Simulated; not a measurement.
Runs of the program on HfH2. Symmetry: I4/mmm, No. 139, tetragonal system. Conventional cell: a = 3.478 Å, b = 3.478 Å, c = 4.361 Å, α = 90.00°, β = 90.00°, γ = 90.00°. Hf (site symmetry 4/mmm) has 8 H at 2.05 Å as nearest neighbours. Around H (site symmetry -4m2) lie 4 Hf at 2.05 Å and 2 H at 2.18 Å.

```csv
task,level,U,cell,k mesh,cutoff (eV),smearing,points for each segment of the path,hubbard projectors,double counting,screening (1/Å),share of exact exchange,mesh quality,gap on the mesh (eV),pressure (GPa),relaxed volume (Å³/atom)
band structure,HSE06+D4,-,"atoms moved at random, drawn with an rms of 0.05 Å",6 × 6 × 6,420,gaussian 0.05 eV,4,-,-,-,-,coarse,none,-,-
relaxation of cell and atoms,r2SCAN+U,Hf d U = 1 eV,relaxed,11 × 11 × 11,500,fermi-dirac 0.05 eV,-,ortho-atomic (the default),fll (the default),-,-,not flagged,none,0.0,8.67
relaxation of cell and atoms,r2SCAN+U,Hf d U = 3 eV,relaxed,11 × 11 × 11,500,fermi-dirac 0.05 eV,-,ortho-atomic (the default),fll (the default),-,-,not flagged,none,0.0,(a)
single point,HSE06 form with a typed share of exact exchange,-,as given,6 × 6 × 6,420,fermi-dirac 0.05 eV,-,-,-,0.1,0.25,coarse,none,-,-
relaxation of cell and atoms,r2SCAN+U,Hf d U = 6 eV,relaxed,11 × 11 × 11,500,fermi-dirac 0.05 eV,-,ortho-atomic (the default),fll (the default),-,-,not flagged,none,0.0,9.75
single point,HSE06 form with a typed share of exact exchange,-,as given,6 × 6 × 6,420,fermi-dirac 0.05 eV,-,-,-,0.2,0.25,coarse,none,-,-
single point,HSE06 form with a typed share of exact exchange,-,as given,6 × 6 × 6,420,fermi-dirac 0.05 eV,-,-,-,0.3,0.25,coarse,none,-,-
relaxation of cell and atoms,r2SCAN+U,Hf d U = 2 eV,relaxed,11 × 11 × 11,500,fermi-dirac 0.05 eV,-,ortho-atomic (the default),fll (the default),-,-,not flagged,none,0.0,8.72
```

Alike in all rows: potentials or basis built-in PAW; no spin polarisation.

Q: Estimate the missing entries.

A: (a) 8.79.

Caveats: some runs use coarse meshes; the PAW data sets come from PBE, with cores solved anew for the run's functional, which leaves a small shift of forces and pressure; the plane-wave basis is chosen anew once the cell has moved, so the energies of steps on either side of that aren't comparable (some runs); U without spin polarisation on a metal has little footing (some runs); the U is typed as a test and isn't derived for this compound (some runs); pairwise dispersion overbinds metals, which lowers pressure and volume (some runs).

A k mesh can miss the band edges, and the runs leave out spin-orbit coupling on Hf.

A gap of «none» marks a metal or a gap under the smearing width.

Not every run made on this cell is shown here.

Time and hardware: 8 timed runs behind this (inputs of 3 atoms) needed 17 s to 8.8 min of wall time each (median 19 s), on 2 threads of various Arm Neoverse and Intel Xeon processors. For example: r2SCAN+U cell relaxation (4 runs), 17 to 30 s each; HSE06+D4 band structure, 8.8 min. Launch command: `dft run input.yaml --threads 2 --pin off --max-ram 5632MiB --backend cpu --events-out ev --progress --plain --runs-dir out`. This isn't a like-for-like benchmark. The hosts were shared, and the program was a development build.
